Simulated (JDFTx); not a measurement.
# Mg2Ge (Fm-3m) in JDFTx: reference runs

Reference runs on Mg2Ge: the cell as given.

Everything below comes from runs of JDFTx 1.7.0 (patched build). Logs are shortened: lines on timing, memory, paths and dates and some standing lists are left out, and cuts for length are marked. The log counts tension as positive stress, the text compression.

## (1) The crystal as given

Symmetry: Fm-3m, No. 225, cubic system. Conventional cell: a = 6.378 Å, b = 6.378 Å, c = 6.378 Å, α = 90.00°, β = 90.00°, γ = 90.00°. Ge (site symmetry m-3m) has 8 Mg at 2.76 Å as nearest neighbours. Mg (site symmetry -43m) has 4 Ge at 2.76 Å as nearest neighbours.

## (2) Single point, PBEsol

Input file Mg2Ge.in:

```
lattice \
    0.0000000000     6.0263366114     6.0263366114 \
    6.0263366114     0.0000000000     6.0263366114 \
    6.0263366114     6.0263366114     0.0000000000
coords-type Lattice
ion Ge     0.0000000000     0.0000000000     0.0000000000 1
ion Mg     0.7500000000     0.7500000000     0.7500000000 1
ion Mg     0.2500000000     0.2500000000     0.2500000000 1

ion-species pseudo/Ge.upf
ion-species pseudo/Mg.upf
elec-cutoff 42 336
elec-ex-corr gga-PBEsol
kpoint-folding 7 7 7
elec-smearing Fermi 0.0018374661
elec-n-bands 24
electronic-SCF nIterations 100 energyDiffThreshold 1e-09
electronic-minimize nIterations 30 energyDiffThreshold 1e-7
converge-empty-states yes
forces-output-coords Cartesian

dump-name run.$VAR
dump End Ecomponents EigStats BandEigs Kpoints Forces Stress ElecDensity Dtot KEdensity
```

Potentials or basis: PseudoDojo-SR-PBEsol-0.4.1-standard with smoothed tails.

Launch:

```
jdftx -c 1 -i Mg2Ge.in -o Mg2Ge.out
```

Output:

```text
*************** JDFTx 1.7.0 (patched build) ***************

Input parsed successfully to the following command list (including defaults):
[... the input with its defaults ...]

---------- Setting up symmetries ----------

Found 48 point-group symmetries of the bravais lattice
Found 48 space-group symmetries with basis
Applied RMS atom displacement 0 bohrs to make symmetries exact.

---------- Initializing the Grid ----------
R =
[            0      6.02634      6.02634  ]
[      6.02634            0      6.02634  ]
[      6.02634      6.02634            0  ]
unit cell volume = 437.714
G =
[  -0.521311   0.521311   0.521311  ]
[   0.521311  -0.521311   0.521311  ]
[   0.521311   0.521311  -0.521311  ]
Minimum fftbox size, Smin = [  72  72  72  ]
Chosen fftbox size, S = [  72  72  72  ]

---------- Initializing tighter grid for wavefunction operations ----------
R =
[            0      6.02634      6.02634  ]
[      6.02634            0      6.02634  ]
[      6.02634      6.02634            0  ]
unit cell volume = 437.714
G =
[  -0.521311   0.521311   0.521311  ]
[   0.521311  -0.521311   0.521311  ]
[   0.521311   0.521311  -0.521311  ]
Minimum fftbox size, Smin = [  52  52  52  ]
Chosen fftbox size, S = [  54  54  54  ]

---------- Exchange Correlation functional ----------
Initalized PBEsol GGA exchange.
Initalized PBEsol GGA correlation.

---------- Setting up pseudopotentials ----------
Width of ionic core gaussian charges (only for fluid interactions / plotting) set to 0

Reading pseudopotential file 'pseudo/Ge.upf':
  'Ge' pseudopotential, 'PBESOL' functional
  Generated using ONCVPSP code by D. R. Hamann
  14 valence electrons, 3 orbitals, 6 projectors, 1001 radial grid points, with lMax = 2
    3D    l: 2   occupation: 10.0   eigenvalue: -1.077211
    4S    l: 0   occupation:  2.0   eigenvalue: -0.431575
    4P    l: 1   occupation:  2.0   eigenvalue: -0.143216
  Core radius for overlap checks: 1.83 bohrs.

Reading pseudopotential file 'pseudo/Mg.upf':
  'Mg' pseudopotential, 'PBESOL' functional
  Generated using ONCVPSP code by D. R. Hamann
  10 valence electrons, 3 orbitals, 4 projectors, 1001 radial grid points, with lMax = 1
    2S    l: 0   occupation:  2.0   eigenvalue: -2.925002
    2P    l: 1   occupation:  6.0   eigenvalue: -1.710720
    3S    l: 0   occupation:  2.0   eigenvalue: -0.171965
  Core radius for overlap checks: 1.50 bohrs.

Initialized 2 species with 3 total atoms.

Folded 1 k-points by 7x7x7 to 343 k-points.

---------- Setting up k-points, bands, fillings ----------
Reduced to 20 k-points under symmetry.
Computing the number of bands and number of electrons
Calculating initial fillings.
nElectrons:  34.000000   nBands: 24   nStates: 20

----- Setting up reduced wavefunction bases (one per k-point) -----
average nbasis = 5689.991 , ideal nbasis = 5690.600

---------- Setting up ewald sum ----------
Optimum gaussian width for ewald sums = 2.558205 bohr.
Real space sum over 1331 unit cells with max indices [  5  5  5  ]
Reciprocal space sum over 3375 terms with max indices [  7  7  7  ]

---------- Allocating electronic variables ----------
Initializing wave functions:  linear combination of atomic orbitals
Note: number of bands (24) exceeds available atomic orbitals (19)
Ge pseudo-atom occupations:   s ( 2 )  p ( 2 )  d ( 10 )
Mg pseudo-atom occupations:   s ( 2 2 )  p ( 6 )
	FillingsUpdate:  mu: +0.343492119  nElectrons: 34.000000
LCAOMinimize: Iter:   0  F: -198.4158975152741675  |grad|_K:  3.524e-03  alpha:  1.000e+00
	FillingsUpdate:  mu: +0.309094903  nElectrons: 34.000000
LCAOMinimize: Iter:   1  F: -198.4606423917901736  |grad|_K:  1.190e-04  alpha:  5.684e-01  linmin: -1.618e-01  cgtest:  8.694e-01
LCAOMinimize: Encountered beta<0, resetting CG.
[... 7 lines of inner loops ...]
	FillingsUpdate:  mu: +0.307837957  nElectrons: 34.000000
LCAOMinimize: Iter:   5  F: -198.4606920782011059  |grad|_K:  2.628e-09  alpha:  9.396e-01  linmin: -4.733e-03  cgtest:  4.804e-02
LCAOMinimize: Encountered beta<0, resetting CG.
LCAOMinimize: Converged (|Delta F|<1.000000e-06 for 2 iters).

-------- Electronic minimization -----------
Will mix electronic density at each iteration.
	FillingsUpdate:  mu: +0.307837957  nElectrons: 34.000000
	FillingsUpdate:  mu: +0.279942201  nElectrons: 34.000000
SCF: Cycle:  0   F: -198.556816279598024   dF: -9.612e-02   |Residual|: 1.103e-01   |deigs|: 9.552e-02
	FillingsUpdate:  mu: +0.270324191  nElectrons: 34.000000
SCF: Cycle:  1   F: -198.584968142682101   dF: -2.815e-02   |Residual|: 3.894e-02   |deigs|: 3.436e-02
	FillingsUpdate:  mu: +0.266336741  nElectrons: 34.000000
SCF: Cycle:  2   F: -198.588691348529693   dF: -3.723e-03   |Residual|: 9.343e-03   |deigs|: 1.744e-02
	FillingsUpdate:  mu: +0.266365605  nElectrons: 34.000000
SCF: Cycle:  3   F: -198.588701443083096   dF: -1.009e-05   |Residual|: 1.039e-03   |deigs|: 1.254e-03
	FillingsUpdate:  mu: +0.266345189  nElectrons: 34.000000
SCF: Cycle:  4   F: -198.588702626294065   dF: -1.183e-06   |Residual|: 9.190e-04   |deigs|: 2.165e-04
	FillingsUpdate:  mu: +0.266372944  nElectrons: 34.000000
SCF: Cycle:  5   F: -198.588702965876280   dF: -3.396e-07   |Residual|: 2.438e-04   |deigs|: 2.268e-04
	FillingsUpdate:  mu: +0.266380778  nElectrons: 34.000000
SCF: Cycle:  6   F: -198.588703036489846   dF: -7.061e-08   |Residual|: 8.392e-05   |deigs|: 6.393e-05
	FillingsUpdate:  mu: +0.266385663  nElectrons: 34.000000
SCF: Cycle:  7   F: -198.588703054757758   dF: -1.827e-08   |Residual|: 1.376e-05   |deigs|: 3.730e-05
	FillingsUpdate:  mu: +0.266386788  nElectrons: 34.000000
SCF: Cycle:  8   F: -198.588703059835638   dF: -5.078e-09   |Residual|: 6.132e-06   |deigs|: 3.071e-05
	FillingsUpdate:  mu: +0.266387657  nElectrons: 34.000000
SCF: Cycle:  9   F: -198.588703061666223   dF: -1.831e-09   |Residual|: 3.301e-06   |deigs|: 2.684e-05
	FillingsUpdate:  mu: +0.266387403  nElectrons: 34.000000
SCF: Cycle: 10   F: -198.588703062145953   dF: -4.797e-10   |Residual|: 2.682e-06   |deigs|: 2.508e-05
	FillingsUpdate:  mu: +0.266387465  nElectrons: 34.000000
SCF: Cycle: 11   F: -198.588703062356899   dF: -2.109e-10   |Residual|: 3.663e-07   |deigs|: 2.260e-05
SCF: Converged (|Delta E|<1.000000e-09 for 2 iters).

Setting wave functions to eigenvectors of Hamiltonian
Converging empty states (this may take a while):
EmptyStates: None of the convergence criteria satisfied.
|deigs|: 8.393e-05

# Stress tensor in Cartesian coordinates [Eh/a0^3]:
[  1.12879e-05            0            0  ]
[            0  1.12879e-05            0  ]
[            0            0  1.12879e-05  ]

# Ionic positions in lattice coordinates:
ion Ge   0.000000000000000   0.000000000000000   0.000000000000000 1
ion Mg   0.750000000000000   0.750000000000000   0.750000000000000 1
ion Mg   0.250000000000000   0.250000000000000   0.250000000000000 1

# Forces in Cartesian coordinates:
force Ge  -0.000000000000000   0.000000000000000  -0.000000000000000 1
force Mg  -0.000000000000000   0.000000000000000   0.000000000000000 1
force Mg   0.000000000000000  -0.000000000000000   0.000000000000000 1

# Energy components:
   Eewald =     -102.9910981423545024
       EH =       71.5897904558512863
     Eloc =     -190.6147819214529306
      Enl =      -83.3080496552935585
      Exc =      -37.2003798745435148
 Exc_core =        9.2549487293005424
       KE =      134.6809069498717406
-------------------------------------
     Etot =     -198.5886634586208572
       TS =        0.0000396037360346
-------------------------------------
        F =     -198.5887030623568990

IonicMinimize: Iter:   0  F: -198.588703062356899  |grad|_K:       -nan
IonicMinimize: None of the convergence criteria satisfied after 0 iterations.

#--- Lowdin population analysis ---
# oxidation-state Ge -2.283
# oxidation-state Mg +1.311 +1.311

Dumping 'run.eigStats' ...
	eMin: -2.522406 at state 0 ( [ +0.000000 +0.000000 +0.000000 ] spin 0 )
	HOMO: +0.262955 at state 0 ( [ +0.000000 +0.000000 +0.000000 ] spin 0 )
	mu  : +0.266388
	LUMO: +0.270968 at state 14 ( [ +0.000000 +0.428571 +0.428571 ] spin 0 )
	eMax: +0.651075 at state 15 ( [ +0.000000 +0.428571 -0.428571 ] spin 0 )
	HOMO-LUMO gap: +0.008013
	Optical gap  : +0.036073 at state 0 ( [ +0.000000 +0.000000 +0.000000 ] spin 0 )
WARNING: the last solve of the electrons (or of bands or displaced states from it) ended unconverged.
Done!
[note: the Lowdin charges miss the electrons that lie outside the files' atomic orbitals]
```

Run time: 50 s. Hardware: 1 thread of AMD EPYC 9R45 (Zen 5), shared host; peak memory 0.21 GiB.

Results:

| Property | Result |
| --- | --- |
| Free energy | -5403.8739 eV |
| Pressure | -0.3 GPa |
| Band gap on the k mesh | 0.22 eV, indirect (least direct gap 0.98 eV) |

Levels at points of the mesh, in eV from the valence-band top:
| k point | band 13 | band 14 | band 15 | band 16 | band 17 | band 18 | band 19 | band 20 | band 21 | band 22 |
| --- | --- | --- | --- | --- | --- | --- | --- | --- | --- | --- |
| (0.00, 0.00, 0.00) | -23.69 | -9.78 | 0.00 | 0.00 | 0.00 | 0.98 | 2.81 | 2.81 | 2.81 | 6.14 |

Caveat: the empty levels aren't tightly converged; an odd mesh through Γ misses points on the zone boundary, where band edges often lie.
